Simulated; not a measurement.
Crystal: BaO2.

```xyz
3
Lattice="-1.9008 1.9008 3.3893 1.9008 -1.9008 3.3893 1.9008 1.9008 -3.3893" Properties=species:S:1:pos:R:3 pbc="T T T"
Ba    0.0000    0.0000    0.0000
O     0.0000    0.0000    4.1302
O     0.0000    0.0000    2.6484
```

- Program: an electronic-structure code
- Task: relaxation of cell and atoms
- Functional: BLYP
- Potentials or basis: built-in PAW
- Cutoff: 420 eV (not typed: the program's choice for these potentials)
- k mesh: 10 × 10 × 10
- Occupations: fermi-dirac, width 0.05 eV
- Spin: no spin polarisation

At the start: volume 16.33 Å³/atom.

Task: Where does the relaxation end?

Result: It ends after 9 steps and the volume is 17.79 Å³/atom (+9.0 %); space group I4/mmm (No. 139, to 0.05 Å).

Step by step:
```tsv
step	energy change (eV)	largest force (eV/Å)	volume (Å³)
1	0.0000	0.5136	48.98
2	0.0027	0.6214	56.15
3	-0.0635	0.3002	53.09
4	-0.0679	0.0409	52.95
5	-0.0680	0.0038	52.94
6	-0.0881	0.0118	52.94
7	-0.0875	0.0004	53.31
8	-0.0873	0.0003	53.37
9	-0.0890	0.0005	53.37
```

Final structure:
```cif
data_structure
_symmetry_space_group_name_H-M 'P 1'
_symmetry_Int_Tables_number 1
_cell_length_a 4.4705
_cell_length_b 4.4705
_cell_length_c 4.4705
_cell_angle_alpha 128.388
_cell_angle_beta 128.388
_cell_angle_gamma 75.997
_cell_volume 53.37
loop_
_atom_site_label
_atom_site_type_symbol
_atom_site_fract_x
_atom_site_fract_y
_atom_site_fract_z
_atom_site_occupancy
Ba1 Ba 0.00000 0.00000 0.00000 1
O1 O 0.60778 0.60778 0.00000 1
O2 O 0.39222 0.39222 0.00000 1
```

Caveat: the plane-wave basis is chosen anew once the cell has moved, so the energies of steps on either side of that aren't comparable; the pressure holds a Pulay correction of +0.6 GPa for the finite cutoff; the PAW data sets come from PBE, with cores solved anew for the run's functional, which leaves a small shift of forces and pressure.

Timing: a run of the BLYP cell relaxation behind this (3 atoms in its input) took 32 s on one thread of Intel Xeon at 2.3 GHz, with a peak memory of 0.42 GiB. The command was `dft run input.yaml --threads 1 --pin off --max-ram 3584MiB --backend cpu --events-out ev --progress --plain --runs-dir out`. The host was shared, so the time is rough. The program was a development build.
